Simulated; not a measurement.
All cells below were computed with PBE (plane-wave PAW, no spin polarisation, atoms fixed as given).

Question: Rank them by band gap on the k mesh, smallest first (a metal counts as zero).
A.
BaBiO3 (420 eV, 5×5×5 mesh on the cell that ran, as a rule the primitive one, fermi-dirac 0.1 eV)
```cif
data_structure
_symmetry_space_group_name_H-M 'C2/m'
_symmetry_Int_Tables_number 12
_cell_length_a 10.7727
_cell_length_b 6.2182
_cell_length_c 6.2646
_cell_angle_alpha 90.000
_cell_angle_beta 125.393
_cell_angle_gamma 90.000
_cell_volume 342.09
loop_
_atom_site_label
_atom_site_type_symbol
_atom_site_symmetry_multiplicity
_atom_site_Wyckoff_symbol
_atom_site_fract_x
_atom_site_fract_y
_atom_site_fract_z
_atom_site_occupancy
Bi1 Bi 2 a 0.00000 0.00000 0.00000 1
Bi2 Bi 2 d 0.00000 0.50000 0.50000 1
Ba1 Ba 4 i 0.24870 0.00000 0.74580 1
O1 O 8 j 0.96730 0.25740 0.70620 1
O2 O 4 i 0.76040 0.50000 0.19980 1
```
B.
Cs2ReCl6 (420 eV, 6×6×6 mesh on the cell that ran, as a rule the primitive one, fermi-dirac 0.1 eV)
Space group Fm-3m (No. 225). a = 10.328 Å, b = 10.328 Å, c = 10.328 Å, α = 90.00°, β = 90.00°, γ = 90.00°
```csv
atom,site,symmetry,x,y,z
Cs,8c,-43m,0.2500,0.7500,0.7500
Cl,24e,4m.m,0.2302,0.0000,0.0000
Re,4a,m-3m,0.0000,0.0000,0.0000
```
C.
ScCuO2 (420 eV, 9×9×3 mesh on the cell that ran, as a rule the primitive one, gaussian 0.2492 eV)
```
Cu Sc O
1.0
     3.22184    0.00000    0.00000
    -1.61092    2.79020    0.00000
     0.00000    0.00000   11.38387
Cu Sc O
2 2 4
Direct
  0.33330 0.66670 0.25000
  0.66660 0.33330 0.75000
  0.00000 0.00000 0.00000
  0.00000 0.00000 0.50000
  0.33330 0.66670 0.08976
  0.66660 0.33330 0.58976
  0.33330 0.66670 0.41024
  0.66670 0.33340 0.91024
```

Answer: B (metal), A (0.43 eV), C (2.40 eV).

Origins: Cs2ReCl6, a database entry at a rescaled volume; BaBiO3, a database entry at a rescaled volume; ScCuO2, a database entry at a rescaled volume. Caveats for one or more cells: many states at the Fermi level without spin polarisation, so a magnetic state may lie lower; the Fermi level lies in a narrow band between gaps, which spin or distortion may split; correlation that this level lacks may open a gap in such a compound; no spin-orbit coupling, which can shift this gap by tenths of an eV; the mesh misses a band edge that the path finds; wide smearing.

Timing: 3 timed runs behind this (inputs of 8 to 10 atoms) needed 21 to 63 s of wall time each, on one thread (processor not recorded). The program was a development build.
